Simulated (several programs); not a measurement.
SnS2 (P6_3mc) from semi-empirical methods to plane-wave DFT

SnS2 (P6_3mc) from a database of computed structures, relaxed with r2SCAN+rVV10 in the unnamed code, was computed with several methods. Space group P6_3mc (No. 186), hexagonal; a = 3.661 Å, c = 11.940 Å in the conventional setting, 23.10 Å³ an atom. Sn is surrounded by 6 S at 2.57 Å; S is surrounded by 3 Sn at 2.57 Å. The values are computed, spin-unpolarised, and not measurements.

```yaml
crystal:
  lattice:
    - [3.66087, 0.00000, 0.00000]
    - [-1.83043, 3.17041, 0.00000]
    - [0.00000, 0.00000, 11.93995]
  atoms:
    - { symbol: Sn, position: [0.33333, 0.66667, 0.62504] }
    - { symbol: Sn, position: [0.66667, 0.33333, 0.12504] }
    - { symbol: S, position: [0.66667, 0.33333, 0.74761] }
    - { symbol: S, position: [0.33333, 0.66667, 0.24761] }
    - { symbol: S, position: [0.00000, 0.00000, 0.00236] }
    - { symbol: S, position: [0.00000, 0.00000, 0.50236] }
```

Gaps and times are for a single point on this cell; volume and bulk modulus come from each method's own relaxation or energy curve at fixed shape, which is too stiff where a cell has free coordinates or axes. Times are rough, from shared hosts (Arm Neoverse N1; Arm Neoverse V2). A double dagger marks a value from a curve with shape and coordinates held. A star marks a curve whose lowest point is an end point. PM6 (MOPAC), PM7 (MOPAC), GFN1-xTB (tblite), GFN2-xTB (tblite) treat a cluster of cells at its zone centre, which samples few k points: where these miss a band edge, the gap comes out too large for that reason alone. Gaps from k meshes are read at a limited set of points (mesh, symmetry points, PBE's band edges), so each method's own least gap may be somewhat smaller. xTB and the PM methods were fitted mostly to molecules, and can miss a solid's gap by electronvolts. Minimal bases can be far off for gaps. Times of the plane-wave ladder aren't listed, since it ran on unlike processors and cards. Curves at held shape can't give the bulk modulus of a layered or molecular crystal, so none is listed. GLLB-SC's gap includes the derivative discontinuity. d marks a direct gap, i an indirect one (no mark: not told apart), a dash a value that wasn't computed or didn't pass its checks.

```json
{"method": "PBE-D3(BJ)", "kind": "semilocal", "gap (eV)": "–", "own volume (Å³/atom)": "22.64", "bulk modulus (GPa)": "–", "atoms computed": "6", "processor time": "–"}
{"method": "r2SCAN+rVV10", "kind": "semilocal", "gap (eV)": "–", "own volume (Å³/atom)": "23.10", "bulk modulus (GPa)": "–", "atoms computed": "6", "processor time": "–"}
{"method": "PBE-D4", "kind": "semilocal", "gap (eV)": "–", "own volume (Å³/atom)": "22.62", "bulk modulus (GPa)": "–", "atoms computed": "6", "processor time": "–"}
{"method": "GFN1-xTB (tblite)", "kind": "tight binding", "gap (eV)": "1.56", "own volume (Å³/atom)": "20.88*‡", "bulk modulus (GPa)": "–", "atoms computed": "cluster", "processor time": "–"}
{"method": "light PBE (260 eV and a coarse mesh)", "kind": "light plane-wave", "gap (eV)": "1.27 i", "own volume (Å³/atom)": "–", "bulk modulus (GPa)": "–", "atoms computed": "6", "processor time": "3.6 s"}
{"method": "PM7 (MOPAC)", "kind": "semi-empirical", "gap (eV)": "6.66", "own volume (Å³/atom)": "–", "bulk modulus (GPa)": "–", "atoms computed": "cluster", "processor time": "–"}
{"method": "GFN2-xTB (tblite)", "kind": "tight binding", "gap (eV)": "0.98", "own volume (Å³/atom)": "23.46‡", "bulk modulus (GPa)": "–", "atoms computed": "cluster", "processor time": "–"}
{"method": "PBE/SZV (CP2K)", "kind": "small basis", "gap (eV)": "1.64 i", "own volume (Å³/atom)": "24.80‡", "bulk modulus (GPa)": "–", "atoms computed": "6", "processor time": "–"}
{"method": "PM6 (MOPAC)", "kind": "semi-empirical", "gap (eV)": "6.11", "own volume (Å³/atom)": "–", "bulk modulus (GPa)": "–", "atoms computed": "cluster", "processor time": "–"}
{"method": "PBE", "kind": "semilocal", "gap (eV)": "1.28 i", "own volume (Å³/atom)": "–", "bulk modulus (GPa)": "–", "atoms computed": "6", "processor time": "–"}
{"method": "PBE/DZVP (CP2K)", "kind": "small basis", "gap (eV)": "1.18 i", "own volume (Å³/atom)": "24.54‡", "bulk modulus (GPa)": "–", "atoms computed": "6", "processor time": "–"}
{"method": "r2SCAN", "kind": "semilocal", "gap (eV)": "1.59 i", "own volume (Å³/atom)": "–", "bulk modulus (GPa)": "–", "atoms computed": "6", "processor time": "–"}
{"method": "LDA", "kind": "semilocal", "gap (eV)": "1.08 i", "own volume (Å³/atom)": "–", "bulk modulus (GPa)": "–", "atoms computed": "6", "processor time": "–"}
{"method": "GLLB-SC (GPAW)", "kind": "model potential", "gap (eV)": "2.47", "own volume (Å³/atom)": "–", "bulk modulus (GPa)": "–", "atoms computed": "6", "processor time": "–"}
{"method": "PBE+SOC", "kind": "semilocal", "gap (eV)": "1.29 i", "own volume (Å³/atom)": "–", "bulk modulus (GPa)": "–", "atoms computed": "6", "processor time": "–"}
{"method": "HSE06", "kind": "hybrid", "gap (eV)": "2.15 i", "own volume (Å³/atom)": "–", "bulk modulus (GPa)": "–", "atoms computed": "6", "processor time": "–"}
{"method": "PBE0", "kind": "hybrid", "gap (eV)": "2.85 i", "own volume (Å³/atom)": "–", "bulk modulus (GPa)": "–", "atoms computed": "6", "processor time": "–"}
{"method": "r2SCAN0", "kind": "hybrid", "gap (eV)": "3.03 i", "own volume (Å³/atom)": "–", "bulk modulus (GPa)": "–", "atoms computed": "6", "processor time": "–"}
{"method": "DDH-PBE0", "kind": "hybrid", "gap (eV)": "2.12 i", "own volume (Å³/atom)": "–", "bulk modulus (GPa)": "–", "atoms computed": "6", "processor time": "–"}
```

Against HSE06 (2.15 eV) and with closed or daggered gaps left aside, the nearest gap at the points sampled is that of DDH-PBE0 (-0.03 eV) and the farthest that of PM7 (MOPAC) (+4.51 eV). HSE06 is only a yardstick of convenience, and nearness to it can be luck.

Only the rows marked +SOC include spin-orbit coupling.
